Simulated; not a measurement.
Theory: DFT PBE, scalar-relativistic, plane waves, PAW. Settings: cutoff 420 eV, Γ-centred meshes no coarser than 0.19 Å⁻¹ for metals and 0.3 Å⁻¹ for insulators (2π included), Gaussian smearing.

Temperature and zero-point effects are left out. Larger cells and other orderings weren't all tried, so the list isn't exhaustive. For metals, differences of a few meV/atom aren't resolved. No run is spin-polarised.

4 distinct structures were compared, and only named types are asked about.

Problem. Which is lower for Ti2Ga, the fluorite or the Ni2In structure, and by how much?

Solution. The Ni2In structure, by 424 meV/atom. It takes 16.2 Å³/atom against 18.8.

Cost: 7 of the runs behind this (PBE cell relaxation) took 26 s to 4.2 min of wall time each (median 1.8 min), on 1 to 2 threads of various AMD EPYC and Arm Neoverse processors (where recorded). Some shared hosts; development build.
